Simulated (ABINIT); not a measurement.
The system is SiO2.

```
CELL_PARAMETERS angstrom
3.97557 2.29530 2.61654
-3.97557 2.29530 2.61654
0.00000 -4.59060 2.61654
ATOMIC_POSITIONS crystal
Si 0.28433 0.50000 0.71567
Si 0.50000 0.71567 0.28433
Si 0.71567 0.28433 0.50000
O 0.33352 0.66648 0.00000
O 0.66648 0.00000 0.33352
O 0.00000 0.33352 0.66648
O 0.69051 0.50000 0.30949
O 0.50000 0.30949 0.69051
O 0.30949 0.69051 0.50000
```

The cell comes from a database or a generator and needn't be the stable form of this composition.

- Program: ABINIT 10.8.3 (patched build)
- Task: single point
- Functional: PBE
- Potentials or basis: JTH PAW PBE v2.0
- Cutoff: 626 eV
- k mesh: 5 × 5 × 5
- Occupations: fermi-dirac, width 0.05 eV
- Spin: no spin polarisation

On this cell: pressure 2.5 GPa; largest force 0.254 eV/Å; band gap on the k mesh 5.69 eV, indirect (least direct gap 5.71 eV).

The same run follows on a disturbed copy (atoms moved at random, drawn with an rms of 0.05 Å):

```xyz
9
Lattice="3.9756 2.2953 2.6165 -3.9756 2.2953 2.6165 0.0000 -4.5906 2.6165" Properties=species:S:1:pos:R:3 pbc="T T T"
Si   -0.8466   -1.4350    3.9936
Si   -0.8778    1.5171    3.9424
Si    1.7612   -0.0114    3.9587
O    -1.3341    2.2903    2.5929
O     2.6346    0.0375    2.5339
O    -1.3263   -2.2599    2.6223
O     0.7790    1.2687    3.9503
O     0.7257   -1.3329    3.9185
O    -1.4897   -0.0043    3.9578
```

Problem. What does the disturbed cell give?

Solution. The energy moves by +55.3 meV/atom; pressure 4.2 GPa; largest force 4.213 eV/Å; band gap on the k mesh 5.63 eV, indirect (least direct gap 5.69 eV).

Forces on the atoms (eV/Å):
```
Si  -0.466 -1.600 -2.289
Si   2.140 -2.167 -2.453
Si  -1.463 -0.429 -1.862
O   -0.374 -0.889  1.370
O   -1.395  1.350  3.739
O    1.165  0.043  1.486
O   -1.303  0.991 -0.153
O    2.737  0.775  0.110
O   -1.042  1.926  0.052
```

Stress tensor (GPa, compression positive):
```
 2.71 -2.61 -0.33
-2.61  5.00  0.70
-0.33  0.70  4.90
```

Caveats: an odd mesh through Γ misses points on the zone boundary, where band edges often lie; the atomic spheres overlap.

Of two timed runs behind this (PBE single point; inputs of 9 atoms), the shorter needed 54 s of wall time and the longer 2.7 min, on 4 MPI ranks of Arm Neoverse V1. Launch command: `mpirun --bind-to none -np 4 abinit run.abi > log 2>&1`. The hosts were shared, so the times are rough.
